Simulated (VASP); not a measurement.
# LiSi₆₄: charge states: interstitial Li

LiSi₆₄, defect, 65 atoms in the cell. PBE, charged point defect in a supercell; PAW potentials Li_sv, Si (PBE set).

Defect: interstitial Li; Charges run (e): 1, 0; Atoms relaxed: yes; Energies also under: HSE06.

## Input

INCAR.step1:
```
PREC = Accurate
ENCUT = 630
EDIFF = 1E-7
ISMEAR = 0
SIGMA = 0.05
ALGO = Normal
LREAL = False
LASPH = True
NELM = 100
LWAVE = False
LCHARG = False
IBRION = 2
NSW = 30
ISIF = 3
EDIFFG = -0.005
KPAR = 4
```

INCAR.step2:
```
PREC = Accurate
ENCUT = 630
EDIFF = 1E-8
ISMEAR = 0
SIGMA = 0.05
ALGO = Normal
LREAL = False
LASPH = True
NELM = 100
LWAVE = False
LCHARG = False
LEPSILON = True
IBRION = 8
KPAR = 4
```

INCAR.step3:
```
PREC = Accurate
ENCUT = 750
EDIFF = 1E-6
ISMEAR = 1
SIGMA = 0.15
ALGO = Normal
LREAL = False
LASPH = True
NELM = 100
LWAVE = False
LCHARG = False
IBRION = 2
NSW = 25
ISIF = 3
EDIFFG = -0.01
KPAR = 4
```

INCAR.step4, as INCAR.step3 but for:
```
- ENCUT = 750
- IBRION = 2
- NSW = 25
- ISIF = 3
- EDIFFG = -0.01
+ ENCUT = 630
```

INCAR.step5:
```
PREC = Accurate
ENCUT = 630
EDIFF = 1E-6
ISMEAR = 0
SIGMA = 0.05
ALGO = Normal
LREAL = Auto
LASPH = True
NELM = 100
LWAVE = False
LCHARG = False
ISYM = 2
NCORE = 4
```

INCAR.step6, as INCAR.step5 but for:
```
- EDIFF = 1E-6
- ISYM = 2
+ EDIFF = 1E-5
+ ISYM = 0
+ ISPIN = 2
+ NUPDOWN = 1
+ IBRION = 2
+ NSW = 80
+ EDIFFG = -0.03
+ POTIM = 0.4
```

INCAR.step7, as INCAR.step6 but for:
```
- ISPIN = 2
- NUPDOWN = 1
+ NELECT = 258.0
```

INCAR.step8:
```
PREC = Normal
ENCUT = 630
EDIFF = 1E-5
ISMEAR = 0
SIGMA = 0.05
ALGO = Normal
LREAL = Auto
LASPH = True
NELM = 100
LWAVE = False
LCHARG = False
NCORE = 4
LHFCALC = True
AEXX = 0.25
HFSCREEN = 0.2
GGA = PE
PRECFOCK = Fast
```

INCAR.step9, as INCAR.step8 but for:
```
+ ISPIN = 2
+ NUPDOWN = 1
```

INCAR.step10, as INCAR.step9 but for:
```
- ISPIN = 2
- NUPDOWN = 1
+ NELECT = 258.0
```

KPOINTS.step1:
```
k-points
0
Gamma
  7 7 7
```

KPOINTS.step2:
```
k-points
0
Gamma
  8 8 8
```

KPOINTS.step3:
```
k-points
0
Gamma
  13 13 13
```

KPOINTS.step5:
```
k-points
0
Gamma
  1 1 1
```

POSCAR.step1:
```
Si
1.0
    0.0000000000      2.7218511900      2.7218511900
    2.7218511900      0.0000000000      2.7218511900
    2.7218511900      2.7218511900      0.0000000000
Si
2
Direct
    0.0000000000      0.0000000000      0.0000000000
    0.2500000000      0.2500000000      0.2500000000
```

POSCAR.step2:
```
Si
1.0
    0.0000000000      2.7345261570      2.7345261570
    2.7345261570      0.0000000000      2.7345261570
    2.7345261570      2.7345261570      0.0000000000
Si
2
Direct
    0.0000000000      0.0000000000      0.0000000000
    0.2500000000      0.2500000000      0.2500000000
```

POSCAR.step3:
```
Li
1.0
   -1.7546500000      1.7546500000      1.7546500000
    1.7546500000     -1.7546500000      1.7546500000
    1.7546500000      1.7546500000     -1.7546500000
Li
1
Direct
    0.0000000000      0.0000000000      0.0000000000
```

POSCAR.step4:
```
Li
1.0
   -1.7123764463      1.7123764463      1.7123764463
    1.7123764463     -1.7123764463      1.7123764463
    1.7123764463      1.7123764463     -1.7123764463
Li
1
Direct
    0.0000000000      0.0000000000      0.0000000000
```

POSCAR.step5:
```
Si
1.0
   10.9381046282      0.0000000000      0.0000000000
    0.0000000000     10.9381046282      0.0000000000
    0.0000000000      0.0000000000     10.9381046282
Si
64
Direct
    0.5000000000      0.0000000000      0.0000000000
    0.7500000000      0.2500000000      0.0000000000
    0.7500000000      0.0000000000      0.2500000000
    0.0000000000      0.0000000000      0.0000000000
    0.2500000000      0.2500000000      0.0000000000
    0.5000000000      0.5000000000      0.0000000000
    0.7500000000      0.7500000000      0.0000000000
    0.2500000000      0.0000000000      0.2500000000
    0.5000000000      0.2500000000      0.2500000000
    0.7500000000      0.5000000000      0.2500000000
    0.5000000000      0.0000000000      0.5000000000
    0.7500000000      0.2500000000      0.5000000000
    0.7500000000      0.0000000000      0.7500000000
    0.0000000000      0.5000000000      0.0000000000
    0.2500000000      0.7500000000      0.0000000000
    0.0000000000      0.2500000000      0.2500000000
    0.2500000000      0.5000000000      0.2500000000
    0.5000000000      0.7500000000      0.2500000000
    0.0000000000      0.0000000000      0.5000000000
    0.2500000000      0.2500000000      0.5000000000
    0.5000000000      0.5000000000      0.5000000000
    0.7500000000      0.7500000000      0.5000000000
    0.2500000000      0.0000000000      0.7500000000
    0.5000000000      0.2500000000      0.7500000000
    0.7500000000      0.5000000000      0.7500000000
    0.0000000000      0.7500000000      0.2500000000
    0.0000000000      0.5000000000      0.5000000000
    0.2500000000      0.7500000000      0.5000000000
    0.0000000000      0.2500000000      0.7500000000
    0.2500000000      0.5000000000      0.7500000000
    0.5000000000      0.7500000000      0.7500000000
    0.0000000000      0.7500000000      0.7500000000
    0.6250000000      0.1250000000      0.1250000000
    0.8750000000      0.3750000000      0.1250000000
    0.8750000000      0.1250000000      0.3750000000
    0.1250000000      0.1250000000      0.1250000000
    0.3750000000      0.3750000000      0.1250000000
    0.6250000000      0.6250000000      0.1250000000
    0.8750000000      0.8750000000      0.1250000000
    0.3750000000      0.1250000000      0.3750000000
    0.6250000000      0.3750000000      0.3750000000
    0.8750000000      0.6250000000      0.3750000000
    0.6250000000      0.1250000000      0.6250000000
    0.8750000000      0.3750000000      0.6250000000
    0.8750000000      0.1250000000      0.8750000000
    0.1250000000      0.6250000000      0.1250000000
    0.3750000000      0.8750000000      0.1250000000
    0.1250000000      0.3750000000      0.3750000000
    0.3750000000      0.6250000000      0.3750000000
    0.6250000000      0.8750000000      0.3750000000
    0.1250000000      0.1250000000      0.6250000000
    0.3750000000      0.3750000000      0.6250000000
    0.6250000000      0.6250000000      0.6250000000
    0.8750000000      0.8750000000      0.6250000000
    0.3750000000      0.1250000000      0.8750000000
    0.6250000000      0.3750000000      0.8750000000
    0.8750000000      0.6250000000      0.8750000000
    0.1250000000      0.8750000000      0.3750000000
    0.1250000000      0.6250000000      0.6250000000
    0.3750000000      0.8750000000      0.6250000000
    0.1250000000      0.3750000000      0.8750000000
    0.3750000000      0.6250000000      0.8750000000
    0.6250000000      0.8750000000      0.8750000000
    0.1250000000      0.8750000000      0.8750000000
```

POSCAR.step6:
```
LiSi64
1.0
   10.9381046282      0.0000000000      0.0000000000
    0.0000000000     10.9381046282      0.0000000000
    0.0000000000      0.0000000000     10.9381046282
Si Li
64 1
Direct
    0.5000000000      0.0000000000      0.0000000000
    0.7500000000      0.2500000000      0.0000000000
    0.7500000000      0.0000000000      0.2500000000
    0.0000000000      0.0000000000      0.0000000000
    0.2504571180      0.2495154550      0.0023404420
    0.5000000000      0.5000000000      0.0000000000
    0.7500000000      0.7500000000      0.0000000000
    0.2503839790      0.9980435370      0.2513256410
    0.5047723080      0.2534649510      0.2474309990
    0.7500000000      0.5000000000      0.2500000000
    0.5000000000      0.0000000000      0.5000000000
    0.7500000000      0.2500000000      0.5000000000
    0.7500000000      0.0000000000      0.7500000000
    0.0000000000      0.5000000000      0.0000000000
    0.2500000000      0.7500000000      0.0000000000
    0.9953739700      0.2477235540      0.2501554200
    0.2414976130      0.4991954730      0.2454471090
    0.5000000000      0.7500000000      0.2500000000
    0.0000000000      0.0000000000      0.5000000000
    0.2473212910      0.2480069670      0.4988389210
    0.5000000000      0.5000000000      0.5000000000
    0.7500000000      0.7500000000      0.5000000000
    0.2500000000      0.0000000000      0.7500000000
    0.5000000000      0.2500000000      0.7500000000
    0.7500000000      0.5000000000      0.7500000000
    0.0000000000      0.7500000000      0.2500000000
    0.0000000000      0.5000000000      0.5000000000
    0.2500000000      0.7500000000      0.5000000000
    0.0000000000      0.2500000000      0.7500000000
    0.2500000000      0.5000000000      0.7500000000
    0.5000000000      0.7500000000      0.7500000000
    0.0000000000      0.7500000000      0.7500000000
    0.6250000000      0.1250000000      0.1250000000
    0.8750000000      0.3750000000      0.1250000000
    0.8750000000      0.1250000000      0.3750000000
    0.1265084880      0.1288123610      0.1245337400
    0.3800008660      0.3725681340      0.1262890720
    0.6250000000      0.6250000000      0.1250000000
    0.8750000000      0.8750000000      0.1250000000
    0.3783003890      0.1253474090      0.3722847220
    0.6250000000      0.3750000000      0.3750000000
    0.8750000000      0.6250000000      0.3750000000
    0.6250000000      0.1250000000      0.6250000000
    0.8750000000      0.3750000000      0.6250000000
    0.8750000000      0.1250000000      0.8750000000
    0.1250000000      0.6250000000      0.1250000000
    0.3750000000      0.8750000000      0.1250000000
    0.1216264720      0.3733269500      0.3758045270
    0.3750000000      0.6250000000      0.3750000000
    0.6250000000      0.8750000000      0.3750000000
    0.1250000000      0.1250000000      0.6250000000
    0.3750000000      0.3750000000      0.6250000000
    0.6250000000      0.6250000000      0.6250000000
    0.8750000000      0.8750000000      0.6250000000
    0.3750000000      0.1250000000      0.8750000000
    0.6250000000      0.3750000000      0.8750000000
    0.8750000000      0.6250000000      0.8750000000
    0.1250000000      0.8750000000      0.3750000000
    0.1250000000      0.6250000000      0.6250000000
    0.3750000000      0.8750000000      0.6250000000
    0.1250000000      0.3750000000      0.8750000000
    0.3750000000      0.6250000000      0.8750000000
    0.6250000000      0.8750000000      0.8750000000
    0.1250000000      0.8750000000      0.8750000000
    0.2518284700      0.2509142350      0.2486286470
```

POSCAR.step7:
```
LiSi64
1.0
   10.9381046282      0.0000000000      0.0000000000
    0.0000000000     10.9381046282      0.0000000000
    0.0000000000      0.0000000000     10.9381046282
Si Li
64 1
Direct
    0.5006792670      0.9992498250      0.0000841770
    0.7496518020      0.2503718670      0.9999760500
    0.7490476330      0.9991488650      0.2495586000
    0.9975381210      0.9966559220      0.9973108010
    0.2500186510      0.2505806890      0.9993167110
    0.5038028240      0.5031384090      0.9971064120
    0.7498419810      0.7505860360      0.0000600990
    0.2497719810      0.9979599820      0.2494882140
    0.5029055690      0.2509608110      0.2492643250
    0.7497621480      0.4996834930      0.2496071890
    0.5037498850      0.9963591770      0.5036325350
    0.7497365490      0.2504100810      0.5005360250
    0.7496699160      0.9993990020      0.7497242960
    0.9998546170      0.4996866540      0.9998324600
    0.2496129420      0.7502928360      0.0003957480
    0.9982911840      0.2498852470      0.2493726610
    0.2485679740      0.5003643770      0.2491322350
    0.4996560690      0.7499615140      0.2496444050
    0.9999152810      0.9991154830      0.5006292240
    0.2493669280      0.2501376320      0.5014593250
    0.5001458200      0.4998097550      0.5004845250
    0.7494425250      0.7502351280      0.5006117090
    0.2496201050      0.9996482410      0.7494228450
    0.4998934190      0.2503699820      0.7494123850
    0.7492094140      0.4999704320      0.7493743590
    0.0008168320      0.7506822520      0.2496125150
    0.9972784860      0.5026177100      0.5035907320
    0.2496992060      0.7502650130      0.5001553460
    0.0010573490      0.2503740960      0.7494968350
    0.2496189990      0.4992643000      0.7493709560
    0.5006465950      0.7505838090      0.7494100360
    0.0000023390      0.7503215660      0.7496179710
    0.6254756140      0.1244642950      0.1241141440
    0.8745621380      0.3754356210      0.1242451530
    0.8741893480      0.1239239720      0.3755292470
    0.1213688220      0.1210044180      0.1213128800
    0.3795448400      0.3791986190      0.1210716650
    0.6259419580      0.6261292840      0.1255786250
    0.8744134960      0.8742925110      0.1255404660
    0.3794616430      0.1212844870      0.3783510540
    0.6255830020      0.3758729440      0.3758482370
    0.8744222070      0.6260224340      0.3744568710
    0.6258539310      0.1256127080      0.6259858080
    0.8743255540      0.3744696890      0.6261167740
    0.8745565340      0.1255646590      0.8739040600
    0.1240621090      0.6251754570      0.1240827170
    0.3755506530      0.8746511790      0.1243998050
    0.1203329800      0.3781529940      0.3789147860
    0.3745674230      0.6245190840      0.3750324490
    0.6253345840      0.8735879340      0.3744958500
    0.1245197430      0.1242337910      0.6248953890
    0.3751885000      0.3752218840      0.6247747030
    0.6246719220      0.6250557740      0.6248149000
    0.8747104740      0.8747827780      0.6251524640
    0.3754281220      0.1243935770      0.8748147740
    0.6255729560      0.3744587990      0.8739170950
    0.8746290220      0.6250186770      0.8747139620
    0.1247339790      0.8749009820      0.3756713340
    0.1255850810      0.6258038840      0.6257823030
    0.3744700500      0.8742152190      0.6256371670
    0.1248091230      0.3754028010      0.8750053690
    0.3744497550      0.6258552040      0.8738408410
    0.6251424030      0.8749149630      0.8748740050
    0.1255872840      0.8741712170      0.8741282680
    0.2501533060      0.2510369980      0.2493843650
```

POSCAR.step10:
```
LiSi64
1.0
   10.9381046282      0.0000000000      0.0000000000
    0.0000000000     10.9381046282      0.0000000000
    0.0000000000      0.0000000000     10.9381046282
Si Li
64 1
Direct
    0.5002627040      0.9996865600      0.9996623240
    0.7500672960      0.2499818410      0.9996330480
    0.7494934730      0.9996852670      0.2499461530
    0.9971159830      0.9970589270      0.9968547000
    0.2504445300      0.2500565690      0.9987323760
    0.5033620610      0.5035659900      0.9966470040
    0.7502060870      0.7501415640      0.9996779440
    0.2502475060      0.9983726210      0.2499731810
    0.5023302030      0.2503881390      0.2497944880
    0.7502033500      0.5000665240      0.2499833890
    0.5032528120      0.9969118410      0.5031317660
    0.7501659740      0.2500115050      0.5000143450
    0.7500729460      0.9997933310      0.7500850870
    0.9994308310      0.5000882760      0.9993921540
    0.2500151690      0.7498542070      0.9999971900
    0.9977672580      0.2494291210      0.2498588800
    0.2491458700      0.5010203330      0.2496449100
    0.4992545640      0.7495250690      0.2500188090
    0.9995264750      0.9995352020      0.5002006400
    0.2498453840      0.2496808900      0.5011109850
    0.4997785040      0.5002219080      0.5000476270
    0.7498892450      0.7498059500      0.5002171750
    0.2499989160      0.0001202100      0.7498798870
    0.4994808420      0.2499315280      0.7498986130
    0.7496667490      0.5003471970      0.7497794820
    0.0004005660      0.7502114250      0.2500500330
    0.9968562080      0.5030895590      0.5031657630
    0.2500603250      0.7498467230      0.4997311190
    0.0006320630      0.2499790970      0.7499266520
    0.2500494960      0.4996972690      0.7498270390
    0.5002872840      0.7501425570      0.7498613290
    0.9996019670      0.7499235980      0.7499808870
    0.6254879320      0.1244287740      0.1240985410
    0.8745364520      0.3754270920      0.1242458650
    0.8742467170      0.1239903860      0.3754629870
    0.1213552130      0.1211559630      0.1212829080
    0.3793405800      0.3791951800      0.1210575540
    0.6260179110      0.6261097860      0.1255911700
    0.8743609750      0.8742882440      0.1255187690
    0.3793220420      0.1213228550      0.3783989940
    0.6255921210      0.3758562210      0.3758023740
    0.8743960750      0.6259765640      0.3744520460
    0.6258756910      0.1255927880      0.6259586850
    0.8742885140      0.3744796190      0.6260903820
    0.8745253210      0.1255400810      0.8739552370
    0.1240956450      0.6251307740      0.1240914800
    0.3755076600      0.8746344650      0.1243389460
    0.1204344910      0.3782326100      0.3787398190
    0.3746917220      0.6245577840      0.3750990200
    0.6253779420      0.8736166520      0.3745041100
    0.1244731500      0.1242218850      0.6248843930
    0.3751875910      0.3752618950      0.6248644630
    0.6247257960      0.6250754910      0.6248398420
    0.8747256110      0.8747777930      0.6251422690
    0.3754144090      0.1243930380      0.8748285280
    0.6255960730      0.3744488700      0.8739027150
    0.8746575280      0.6250024000      0.8747058980
    0.1246789140      0.8748920680      0.3756422680
    0.1255474670      0.6258330880      0.6258315480
    0.3744891620      0.8741958650      0.6256768970
    0.1247649370      0.3754396080      0.8749497610
    0.3744955040      0.6258688290      0.8738528860
    0.6251329250      0.8749087340      0.8749027080
    0.1255491810      0.8741028280      0.8740816330
    0.2502670730      0.2507899920      0.2495595600
```

Commands (each step's output is kept before the next begins):
```
cat potpaw_PBE.64/Si/POTCAR > POTCAR
cp INCAR.step1 INCAR
cp KPOINTS.step1 KPOINTS
cp POSCAR.step1 POSCAR
mpirun -np 4 vasp_std > vasp.out
rm WAVECAR CHG
cp INCAR.step2 INCAR
cp KPOINTS.step2 KPOINTS
cp POSCAR.step2 POSCAR
mpirun -np 4 vasp_std > vasp.out
cat potpaw_PBE.64/Li_sv/POTCAR > POTCAR
rm WAVECAR CHG
cp INCAR.step3 INCAR
cp KPOINTS.step3 KPOINTS
cp POSCAR.step3 POSCAR
mpirun -np 4 vasp_std > vasp.out
rm WAVECAR CHG
cp INCAR.step4 INCAR
cp POSCAR.step4 POSCAR
mpirun -np 4 vasp_std > vasp.out
cat potpaw_PBE.64/Si/POTCAR > POTCAR
rm WAVECAR CHG
cp INCAR.step5 INCAR
cp KPOINTS.step5 KPOINTS
cp POSCAR.step5 POSCAR
mpirun -np 4 vasp_gam > vasp.out
cat potpaw_PBE.64/Si/POTCAR potpaw_PBE.64/Li_sv/POTCAR > POTCAR
rm WAVECAR CHG
cp INCAR.step6 INCAR
cp POSCAR.step6 POSCAR
mpirun -np 4 vasp_gam > vasp.out
rm WAVECAR CHG
cp INCAR.step7 INCAR
cp POSCAR.step7 POSCAR
mpirun -np 4 vasp_gam > vasp.out
cat potpaw_PBE.64/Si/POTCAR > POTCAR
rm WAVECAR CHG
cp INCAR.step8 INCAR
cp POSCAR.step5 POSCAR
mpirun -np 4 vasp_gam > vasp.out
cat potpaw_PBE.64/Si/POTCAR potpaw_PBE.64/Li_sv/POTCAR > POTCAR
rm WAVECAR CHG
cp INCAR.step9 INCAR
cp POSCAR.step7 POSCAR
mpirun -np 4 vasp_gam > vasp.out
rm WAVECAR CHG
cp INCAR.step10 INCAR
cp POSCAR.step10 POSCAR
mpirun -np 4 vasp_gam > vasp.out
```

## Result

- Host's gap on the mesh run (eV): 0.65
- Host's gap under HSE06 (eV): 1.39

Formation energy at the valence top:

| Charge | Uncorrected (eV) | Point-charge term (eV) | Alignment term (eV) | Corrected (eV) | Carrier in a band |
|---|---|---|---|---|---|
| 0 | 0.29 | 0.00 | 0.00 | 0.29 | none |
| +1 | -0.45 | 0.13 | 0.05 | -0.27 | none |

Transition levels (eV over the valence top):

| From | To | Level | Uncorrected |
|---|---|---|---|
| +1 | 0 | 0.56 | – |

Formation energy at the valence top under HSE06, less that of the neutral defect:

| Charge | Uncorrected (eV) | Point-charge term (eV) | Alignment term (eV) | Corrected (eV) | Carrier in a band |
|---|---|---|---|---|---|
| 0 | 0.00 | 0.00 | 0.00 | 0.00 | none |
| +1 | -1.24 | 0.13 | 0.05 | -1.06 | none |

Transition levels under HSE06 (eV over the valence top):

| From | To | Level | Uncorrected |
|---|---|---|---|
| +1 | 0 | 1.06 | 1.24 |

Supercell on the primitive cell's vectors: (-2 2 2), (2 -2 2), (2 2 -2).

Limits: a level within 0.4 eV of a band edge (0.56 eV under PBE) can belong to a shallow state that reaches beyond this cell, and then its depth isn't real; a level within 0.4 eV of a band edge (1.06 eV under HSE06) can belong to a shallow state that reaches beyond this cell, and then its depth isn't real; charges with an even number of electrons were run without spin, so a state with unpaired spins would lie lower than given; only the Γ point of the supercell was run, HSE06's edges included, and the energies under HSE06 are taken at PBE's atomic places.

VASP 6.6.1 took 3520 s on 4 cores (Intel Xeon Platinum 8259CL @ 2.50GHz (Skylake/Cascade Lake)), a shared host.
